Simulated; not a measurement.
Space group Pm-3m (No. 221). a = 3.605 Å, b = 3.605 Å, c = 3.605 Å, α = 90.00°, β = 90.00°, γ = 90.00°
```json
{"atom": "Ti", "site": "1a", "symmetry": "m-3m", "x": "0.0000", "y": "0.0000", "z": "0.0000"}
{"atom": "Co", "site": "3c", "symmetry": "4/mm.m", "x": "0.0000", "y": "0.5000", "z": "0.5000"}
```

Equation of state of this TiCo$_{3}$ structure (not necessarily the ground state), with shape and atoms relaxed at each volume where symmetry leaves them free. It has no gap at any of these volumes. The calculation used an electronic-structure code, DFT PBE, scalar-relativistic, plane waves, PAW.

Settings: cutoff 420 eV, Γ-centred mesh 12×12×12 on the computed 4-atom cell, Gaussian smearing of 0.10 eV; collinear spin.

```
V (Å³/atom) E − E(largest V) (meV/atom) P (GPa)
     10.305                        42.14    28.20
     10.656                        -7.99    17.89
     11.007                       -37.38     9.19
     11.358                       -53.54     6.28
     11.710                       -60.42     0.00
     12.061                       -54.23    -5.44
     12.412                       -37.03   -10.04
     12.881                         0.00   -15.09
```

Question: Does one Birch–Murnaghan curve describe these points?

Answer: Not well: the fit leaves 1.01 meV/atom rms, which suggests a change of structure or state along the series.

Wall time of the runs with 4 atoms in the input, where recorded: PBE single point (7 runs), 18 to 55 s each; PBE cell relaxation, 87 s. They ran on one thread of Intel Xeon 6975P-C (Granite Rapids). Each time covers all that its run computed. The hosts were shared with other jobs. The program was a development build.
